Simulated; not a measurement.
Take a crystal in which Hf has been replaced by Ti on all its sites, with the cell rescaled by a rough guess (in some cases also distorted within its space group) and nothing relaxed:

```cif
data_structure
_symmetry_space_group_name_H-M 'P 1'
_symmetry_Int_Tables_number 1
_cell_length_a 2.9248
_cell_length_b 4.9195
_cell_length_c 5.6002
_cell_angle_alpha 90.000
_cell_angle_beta 90.000
_cell_angle_gamma 90.000
_cell_volume 80.58
loop_
_atom_site_label
_atom_site_type_symbol
_atom_site_fract_x
_atom_site_fract_y
_atom_site_fract_z
_atom_site_occupancy
Mg1 Mg 0.00000 0.00000 0.65809 1
Mg2 Mg 0.00000 0.50000 0.33285 1
Mg3 Mg 0.50000 0.50000 0.84918 1
Ti1 Ti 0.50000 0.00000 0.15988 1
```

These are results of DFT PBE, scalar-relativistic, plane waves, PAW, not measurements.

Plane waves to 420 eV, a k mesh through Γ of 14×8×8 on the computed 4-atom cell and Gaussian smearing (0.10 eV); no spin polarisation.

Task: Will this cell want to expand or contract, and how hard?

Result: The pressure is 2.1 GPa (positive in compression), so the cell would expand.

Task: Is it a metal on this mesh?

Result: Yes, a band crosses the Fermi level.

Task: What is its energy against the elements in their standard states?

Result: +0.198 eV/atom at this unrelaxed geometry, with the elements in the same functional.

Spin polarisation was left out, and a magnetic state may lie lower.

Timing: 3 timed runs behind this (inputs of 2 to 4 atoms) needed 5.3 to 85 s of wall time each, on 1 to 4 threads (processor not recorded). Among them: PBE single point, 85 s on one thread. Launch command of the longest: `dft run input.yaml --threads 1 --pin off --max-ram 1331MiB --backend cpu --events-out ev --progress --plain --runs-dir out`. The program was a development build.
